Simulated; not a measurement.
A calculation with the unnamed code. Plane-wave DFT: natural occupations of the f shells on orthogonalised atomic orbitals at the end of the run, rising, by spin; atoms or cell relaxed as the task says.

```
cell
1.0
     4.3635    4.3635    0.0000
     4.3635   -4.3635    0.0000
     0.0000    0.0000   -9.8829
Eu Ge Ni
4 12 4
Direct
  0.5000 0.5000 0.9975
  0.5000 0.0000 0.4975
  0.0000 0.0000 0.9975
  0.0000 0.5000 0.4975
  0.2500 0.7500 0.2525
  0.2500 0.2500 0.7525
  0.7500 0.2500 0.2525
  0.7500 0.7500 0.7525
  0.2500 0.2500 0.2525
  0.2500 0.7500 0.7525
  0.7500 0.7500 0.2525
  0.7500 0.2500 0.7525
  0.0000 0.5000 0.9178
  0.0000 0.0000 0.4178
  0.5000 0.0000 0.9178
  0.5000 0.5000 0.4178
  0.5000 0.5000 0.6541
  0.5000 0.0000 0.1541
  0.0000 0.0000 0.6541
  0.0000 0.5000 0.1541
```

Starting moments (μB): Eu number 1 7.36, Eu number 2 7.36, Eu number 3 7.36, Eu number 4 7.36; others 0.

- cell charge: 0 e
- spin: collinear
- scf start: atoms
- lower state search: off
- functional: PBE
- wave cutoff: 420 eV
- k mesh: 4, 4, 2
- k shift: 0.5, 0.5, 0.5 mesh steps
- gaussian smearing: 0.05 eV
- task: single point

Task: How are the f shells occupied at the end?

Result: 

```tsv
shell atom	shell element	shell spin	shell occupation 1 (e)	shell occupation 2 (e)	shell occupation 3 (e)	shell occupation 4 (e)	shell occupation 5 (e)	shell occupation 6 (e)	shell occupation 7 (e)
1	Eu	up	0.95	0.95	0.95	0.97	0.97	0.99	0.99
1	Eu	down	0	0	0.01	0.01	0.01	0.01	0.01
2	Eu	up	0.95	0.95	0.95	0.97	0.97	0.99	0.99
2	Eu	down	0	0	0.01	0.01	0.01	0.01	0.01
3	Eu	up	0.95	0.95	0.95	0.97	0.97	0.99	0.99
3	Eu	down	0	0	0.01	0.01	0.01	0.01	0.01
4	Eu	up	0.95	0.95	0.95	0.97	0.97	0.99	0.99
4	Eu	down	0	0	0.01	0.01	0.01	0.01	0.01
```

Caveats: 4f shell without a U, which puts 4f levels too near the Fermi level; occupations loosely converged; open f or d shells may hold a state above the lowest.

Wall-clock times: PBE single point (20 atoms), 24 s; PBE cell relaxation (5 atoms), 1.8 min. They ran on 8 threads of Arm Neoverse V2. Launch command: `dft run input.yaml --threads 8 --pin off --max-ram 14336MiB --backend cpu --events-out ev --progress --plain --runs-dir out`. Each time covers all that its run computed. The hosts were shared, so the times are rough. The program was a development build.
